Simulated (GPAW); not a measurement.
# C in GPAW: further runs

One slab, C, is run at these levels: GLLB-SC; tasks: single point, energy-loss spectrum, eps q.

All numbers are computed with GPAW 26.7.0; they aren't measurements. Logs are shortened: lines on timing, memory, paths and dates and some standing lists are left out, and cuts for length are marked. The log counts tension as positive stress, the text compression.

## 1. Starting point

The cell holds a slab with vacuum, 2 atoms: a = 2.456 Å, b = 2.456 Å, c = 8.524 Å, α = 90.00°, β = 90.00°, γ = 120.00°.

## 2. Single point, GLLB-SC

The input, run.py:

```python
from ase.dft.bandgap import bandgap
from ase.io import read, write
from gpaw import GPAW, PW

atoms = read('POSCAR')

calc = GPAW(mode=PW(550),
            xc='GLLBSC',
            kpts={'size': (10, 10, 3), 'gamma': True},
            occupations={'name': 'fermi-dirac', 'width': 0.05},
            nbands=11,
            maxiter=120,
            txt='gpaw.txt')
atoms.calc = calc
energy = atoms.get_potential_energy()
calc.write('gs.gpw')
write('result.traj', atoms)
print('Fermi level:', round(calc.get_fermi_level(), 4), 'eV')
print(f'Gap: {bandgap(calc)[0]:.4f} eV, direct: {bandgap(calc, direct=True)[0]:.4f} eV')
```

The input, POSCAR:

```
C
1.0
    2.4561701622      0.0000000000      0.0000000000
   -1.2280850811      2.1271057565      0.0000000000
    0.0000000000      0.0000000000      8.5238033600
C
2
Direct
    0.6666666667      0.3333333333      0.0000000000
    0.3333333333      0.6666666667      0.0000000000
```

Potentials or basis: the program's PAW data sets (release 1.2.1) made for this functional, pw.

Command:

```sh
> OMP_NUM_THREADS=1 python run.py
```

gpaw.txt:

```text
___ ___ ___ _ _ _
 |   |   |_  | | | |
 | | | | | . | | | |
 |__ |  _|___|_____|  26.7.0
 |___|_|

Input parameters:
  kpts: {gamma: True,
         size: (10, 10, 3)}
  maxiter: 120
  mode: {ecut: 550.0,
         name: pw}
  nbands: 11
  occupations: {name: fermi-dirac,
                width: 0.05}
  xc: GLLBSC

System changes: positions, numbers, cell, pbc, initial_charges, initial_magmoms

Initialize ...

species:
  C:
    name:    Carbon
    Z:       6.0
    valence: 4
    core:    2
    charge:  0.0  # [|e|]
    compensation charges:
      type: gauss
      rc: 0.20  # [Å]
      lmax: 2
    cutoffs:
      filter: 1.14  # [Å]
      core: 1.14  # [Å]
    projectors
    | kind |    occ | energy [eV] | rcut [Å] |
    |------|--------|-------------|----------|
    |   2s |  2.000 |     -16.165 |    0.635 |
    |   2p |  2.000 |      -7.173 |    0.635 |
    |    s |        |      11.046 |    0.635 |
    |    p |        |      20.038 |    0.635 |
    |    d |        |       0.000 |    0.635 |

    Using partial waves for C as LCAO basis

Reference energy: -2045.567617  # eV

Spin-paired calculation

Convergence criteria:
 Maximum [total energy] change in last 3 cyles: 0.0005 eV / valence electron
 Maximum integral of absolute [dens]ity change: 0.0001 electrons / valence electron
 Maximum integral of absolute [eigenst]ate change: 4e-08 eV^2 / valence electron
 Maximum number of scf [iter]ations: 120
 (Square brackets indicate name in SCF output, whereas a 'c' in
 the SCF output indicates the quantity has converged.)

Symmetries present (total): 24

  ( 1  1  0)  ( 1  1  0)  ( 1  1  0)  ( 1  1  0)  ( 1  0  0)  ( 1  0  0)
  ( 0 -1  0)  ( 0 -1  0)  (-1  0  0)  (-1  0  0)  ( 0  1  0)  ( 0  1  0)
  ( 0  0  1)  ( 0  0 -1)  ( 0  0  1)  ( 0  0 -1)  ( 0  0  1)  ( 0  0 -1)

  ( 1  0  0)  ( 1  0  0)  ( 0  1  0)  ( 0  1  0)  ( 0  1  0)  ( 0  1  0)
  (-1 -1  0)  (-1 -1  0)  ( 1  0  0)  ( 1  0  0)  (-1 -1  0)  (-1 -1  0)
  ( 0  0  1)  ( 0  0 -1)  ( 0  0  1)  ( 0  0 -1)  ( 0  0  1)  ( 0  0 -1)

  ( 0 -1  0)  ( 0 -1  0)  ( 0 -1  0)  ( 0 -1  0)  (-1  0  0)  (-1  0  0)
  ( 1  1  0)  ( 1  1  0)  (-1  0  0)  (-1  0  0)  ( 1  1  0)  ( 1  1  0)
  ( 0  0  1)  ( 0  0 -1)  ( 0  0  1)  ( 0  0 -1)  ( 0  0  1)  ( 0  0 -1)

  (-1  0  0)  (-1  0  0)  (-1 -1  0)  (-1 -1  0)  (-1 -1  0)  (-1 -1  0)
  ( 0 -1  0)  ( 0 -1  0)  ( 1  0  0)  ( 1  0  0)  ( 0  1  0)  ( 0  1  0)
  ( 0  0  1)  ( 0  0 -1)  ( 0  0  1)  ( 0  0 -1)  ( 0  0  1)  ( 0  0 -1)

300 k-points: 10 x 10 x 3 Monkhorst-Pack grid + [1/20,1/20,0.000000]
28 k-points in the irreducible part of the Brillouin zone
       k-points in crystal coordinates                weights
   0:     0.00000000    0.00000000    0.00000000          1/300
   1:     0.00000000    0.00000000    0.33333333          2/300
   2:     0.10000000    0.00000000    0.00000000          6/300
   3:     0.10000000    0.00000000    0.33333333         12/300
   4:     0.20000000   -0.10000000    0.00000000          6/300
   5:     0.20000000   -0.10000000    0.33333333         12/300
   6:     0.20000000    0.00000000    0.00000000          6/300
   7:     0.20000000    0.00000000    0.33333333         12/300
   8:     0.30000000   -0.10000000    0.00000000         12/300
   9:     0.30000000   -0.10000000    0.33333333         24/300
          ...
  27:     0.50000000    0.50000000    0.33333333          6/300

Wave functions: Plane wave expansion
  Cutoff energy: 550.000 eV
  Number of coefficients (min, max): 1284, 1322
  Pulay-stress correction: 0.000000 eV/Ang^3 (de/decut=0.000000)
  Using FFTW library
  ScaLapack parameters: grid=1x1, blocksize=None
  Wavefunction extrapolation:
    Improved wavefunction reuse through dual PAW basis

Occupation numbers: Fermi-Dirac:
  width: 0.0500  # eV

Eigensolver
   Davidson(niter=2)

Densities:
  Coarse grid: 14*14*48 grid
  Fine grid: 28*28*96 grid
  Total Charge: 0.000000

Density mixing:
  Method: separate
  Backend: msr1
  Linear mixing parameter: 0.05
  old densities: 10
  Width of damping distribution: 1.1
  Damping of long wavelength oscillations: 20

Hamiltonian:
  XC and Coulomb potentials evaluated on a 28*28*96 grid
  Using the GLLBSC Exchange-Correlation functional
  External potential:
    NoExternalPotential

XC parameters: GLLBSC functional being used consists of
  -----------------------------------------------------------------------
  | Weight | Module     | Description                                   |
  -----------------------------------------------------------------------
  |  1.000 | SCREENING  | GGA_X_PBE_SOL with 2 nearest neighbor stencil |
  |  1.000 | RESPONSE   | eps=0.0500 eV                                 |
  |  1.000 | XC         | GGA_C_PBE_SOL with 2 nearest neighbor stencil |
  -----------------------------------------------------------------------

Number of atoms: 2
Number of atomic orbitals: 8
Number of bands in calculation: 11
Number of valence electrons: 8
Bands to converge: occupied

... initialized

Initializing position-dependent things.

Density initialized from atomic densities
Creating initial wave functions:
  8 bands from LCAO basis set
  3 bands from random numbers

        C C

Atomic positions and initial magnetic moments

Positions:
   0 C      1.228085    0.709035    0.000000    ( 0.0000,  0.0000,  0.0000)
   1 C     -0.000000    1.418071    0.000000    ( 0.0000,  0.0000,  0.0000)

Unit cell:
           periodic     x           y           z      points  spacing
  1. axis:    yes    2.456170    0.000000    0.000000    14     0.1519
  2. axis:    yes   -1.228085    2.127106    0.000000    14     0.1519
  3. axis:    yes    0.000000    0.000000    8.523803    48     0.1776

  Lengths:   2.456170   2.456170   8.523803
  Angles:   90.000000  90.000000 120.000000

Effective grid spacing dv^(1/3) = 0.1679

iter:   1   -19.274861
iter:   2   -19.833036   -0.68  -0.80
iter:   3   -19.265816   -0.88  -0.81
iter:   4   -19.564556   -1.55  -1.22
iter:   5   -19.368820   -1.69  -1.13
iter:   6   -19.350988   -3.39  -2.03
iter:   7   -19.325116   -3.27  -1.91
iter:   8   -19.323790   -4.47  -3.49
iter:   9   -19.322608c  -5.34  -3.68
iter:  10   -19.322730c  -5.97  -3.72
iter:  11   -19.322785c  -6.66  -4.57c
iter:  12   -19.322913c  -7.33  -4.62c
iter:  13   -19.322881c  -7.97c -5.24c

Converged after 13 iterations.

Dipole moment: (-0.000000, -0.000000, -0.000000) |e|*Ang

Energy contributions relative to reference atoms: (reference = -2045.567617)

Kinetic:        +19.931778
Potential:      -20.567999
External:        +0.000000
XC:             -18.727917
Entropy (-ST):   -0.000000
Local:           +0.041257
SIC:             +0.000000
--------------------------
Free energy:    -19.322881
Extrapolated:   -19.322881

GLLBSC response reference energy: -2.12818 eV (from HOMO)

Showing only first 2 kpts
 Kpt  Band  Eigenvalues  Occupancy
  0     2     -4.12254    2.00000
  0     3     -4.12251    2.00000
  0     4      4.25237    0.00000
  0     5      6.88672    0.00000

  1     2     -4.12260    2.00000
  1     3     -4.12257    2.00000
  1     4      4.38217    0.00000
  1     5      6.32994    0.00000

Fermi level: -1.08507

Gap: 2.069 eV
Transition (v -> c):
  (s=0, k=19, n=3, [0.40, 0.30, 0.33]) -> (s=0, k=19, n=4, [0.40, 0.30, 0.33])
No difference between direct/indirect transitions
Writing to gs.gpw (mode='')
```

Run time: 15 s. Hardware: 1 thread of Intel Xeon Platinum 8259CL at 2.50GHz (Skylake/Cascade Lake), shared host; peak memory 0.15 GiB.

The run converged, but some of its settings lie outside the range that counts as converged, so its numbers aren't taken as properties of the slab.

What came out:

- Band gap on the k mesh, Kohn-Sham part alone: 2.07 eV, direct

Caveat: a model potential gives levels but no total energy.

## 3. Energy-loss spectrum, GLLB-SC

The input, run.py:

```python
import numpy as np
from ase.dft.bandgap import bandgap
from ase.io import read, write
from gpaw import GPAW, PW
from gpaw.response.df import DielectricFunction

atoms = read('POSCAR')

calc = GPAW(mode=PW(550),
            xc='GLLBSC',
            kpts={'size': (10, 10, 3), 'gamma': True},
            occupations={'name': 'fermi-dirac', 'width': 0.001},
            nbands=11,
            convergence={'density': 1e-06},
            maxiter=150,
            txt='gpaw.txt')
atoms.calc = calc
energy = atoms.get_potential_energy()
calc.write('gs.gpw')
write('result.traj', atoms)
print('Fermi level:', round(calc.get_fermi_level(), 4), 'eV')
print(f'Gap: {bandgap(calc)[0]:.4f} eV, direct: {bandgap(calc, direct=True)[0]:.4f} eV')

dense = calc.fixed_density(kpts={'size': (19, 19, 5), 'gamma': True},
                           nbands=50, convergence={'bands': 44, 'eigenstates': 1e-7},
                           update_fermi_level=True, txt='dense.txt')
dense.write('dense.gpw', mode='all')

df = DielectricFunction('dense.gpw', frequencies={'type': 'nonlinear', 'domega0': 0.1, 'omega2': 10},
                        eta=0.3, ecut=70, nbands=44, txt='df.txt')
for i, q_c in enumerate([[0.0526315789, 0.0, 0.0], [0.1052631579, 0.0, 0.0]]):
    eels0, eels = df.get_eels_spectrum(xc='RPA', q_c=q_c, filename=f'eels_{i}.csv')
    q = np.linalg.norm(2 * np.pi * np.array(q_c) @ atoms.cell.reciprocal())
    w = df.get_frequencies()
    print(f'|q| = {q:.4f} 1/A: loss peak at {w[eels[w < 45].argmax()]:.3f} eV (below 45 eV)')
```

POSCAR is that of step 2.

Potentials or basis: the program's PAW data sets (release 1.2.1) made for this functional, pw.

Command:

```sh
> OMP_NUM_THREADS=1 python run.py
```

gpaw.txt:

```text
___ ___ ___ _ _ _
 |   |   |_  | | | |
 | | | | | . | | | |
 |__ |  _|___|_____|  26.7.0
 |___|_|

Input parameters:
  convergence: {density: 1e-06}
  kpts: {gamma: True,
         size: (10, 10, 3)}
  maxiter: 150
  mode: {ecut: 550.0,
         name: pw}
  nbands: 11
  occupations: {name: fermi-dirac,
                width: 0.001}
  xc: GLLBSC

System changes: positions, numbers, cell, pbc, initial_charges, initial_magmoms

Initialize ...

species:
  C:
    name:    Carbon
    Z:       6.0
    valence: 4
    core:    2
    charge:  0.0  # [|e|]
    compensation charges:
      type: gauss
      rc: 0.20  # [Å]
      lmax: 2
    cutoffs:
      filter: 1.14  # [Å]
      core: 1.14  # [Å]
    projectors
    | kind |    occ | energy [eV] | rcut [Å] |
    |------|--------|-------------|----------|
    |   2s |  2.000 |     -16.165 |    0.635 |
    |   2p |  2.000 |      -7.173 |    0.635 |
    |    s |        |      11.046 |    0.635 |
    |    p |        |      20.038 |    0.635 |
    |    d |        |       0.000 |    0.635 |

    Using partial waves for C as LCAO basis

Reference energy: -2045.567617  # eV

Spin-paired calculation

Convergence criteria:
 Maximum [total energy] change in last 3 cyles: 0.0005 eV / valence electron
 Maximum integral of absolute [dens]ity change: 1e-06 electrons / valence electron
 Maximum integral of absolute [eigenst]ate change: 4e-08 eV^2 / valence electron
 Maximum number of scf [iter]ations: 150
 (Square brackets indicate name in SCF output, whereas a 'c' in
 the SCF output indicates the quantity has converged.)

Symmetries present (total): 24

  ( 1  1  0)  ( 1  1  0)  ( 1  1  0)  ( 1  1  0)  ( 1  0  0)  ( 1  0  0)
[... 72 lines left out ...]
  -----------------------------------------------------------------------

Number of atoms: 2
Number of atomic orbitals: 8
Number of bands in calculation: 11
Number of valence electrons: 8
Bands to converge: occupied

... initialized

Initializing position-dependent things.

Density initialized from atomic densities
Creating initial wave functions:
  8 bands from LCAO basis set
  3 bands from random numbers

        C C

Atomic positions and initial magnetic moments

Positions:
   0 C      1.228085    0.709035    0.000000    ( 0.0000,  0.0000,  0.0000)
   1 C     -0.000000    1.418071    0.000000    ( 0.0000,  0.0000,  0.0000)

Unit cell:
           periodic     x           y           z      points  spacing
  1. axis:    yes    2.456170    0.000000    0.000000    14     0.1519
  2. axis:    yes   -1.228085    2.127106    0.000000    14     0.1519
  3. axis:    yes    0.000000    0.000000    8.523803    48     0.1776

  Lengths:   2.456170   2.456170   8.523803
  Angles:   90.000000  90.000000 120.000000

Effective grid spacing dv^(1/3) = 0.1679

iter:   1   -19.274861
iter:   2   -19.833036   -0.68  -0.80
iter:   3   -19.265816   -0.88  -0.81
iter:   4   -19.564556   -1.55  -1.22
iter:   5   -19.368820   -1.69  -1.13
iter:   6   -19.350988   -3.39  -2.03
iter:   7   -19.325116   -3.27  -1.91
iter:   8   -19.323790   -4.47  -3.49
iter:   9   -19.322608c  -5.34  -3.68
iter:  10   -19.322730c  -5.97  -3.72
iter:  11   -19.322785c  -6.66  -4.57
iter:  12   -19.322913c  -7.33  -4.62
iter:  13   -19.322881c  -7.97c -5.24
iter:  14   -19.322886c  -8.56c -5.99
iter:  15   -19.322881c  -9.16c -6.35c

Converged after 15 iterations.

Dipole moment: (-0.000000, -0.000000, -0.000000) |e|*Ang

Energy contributions relative to reference atoms: (reference = -2045.567617)

Kinetic:        +19.932298
Potential:      -20.568532
External:        +0.000000
XC:             -18.727935
Entropy (-ST):   -0.000000
Local:           +0.041287
SIC:             +0.000000
--------------------------
Free energy:    -19.322881
Extrapolated:   -19.322881

GLLBSC response reference energy: -2.12822 eV (from HOMO)

Showing only first 2 kpts
 Kpt  Band  Eigenvalues  Occupancy
  0     2     -4.12254    2.00000
  0     3     -4.12251    2.00000
  0     4      4.25237    0.00000
  0     5      6.88672    0.00000

  1     2     -4.12260    2.00000
  1     3     -4.12257    2.00000
  1     4      4.38217    0.00000
  1     5      6.32994    0.00000

Fermi level: -1.34965

Gap: 2.069 eV
Transition (v -> c):
  (s=0, k=19, n=3, [0.40, 0.30, 0.33]) -> (s=0, k=19, n=4, [0.40, 0.30, 0.33])
No difference between direct/indirect transitions
Writing to gs.gpw (mode='')
```

stdout:

```text
Fermi level: -1.3497 eV
Gap: 2.0691 eV, direct: 2.0691 eV
|q| = 0.1555 1/A: loss peak at 20.207 eV (below 45 eV)
|q| = 0.3109 1/A: loss peak at 21.599 eV (below 45 eV)
```

Wall time 4.1 min (1 thread of Intel Xeon Platinum 8259CL at 2.50GHz (Skylake/Cascade Lake), shared host); peak memory 0.38 GiB.

What came out:

* Band gap on the k mesh, Kohn-Sham part alone: 2.07 eV, direct

Caveat: the highest transitions drop out of the frequency grid; a model potential gives levels but no total energy; response on these states lacks terms of the Hamiltonian.

(Part 1 of 2 ends here.)
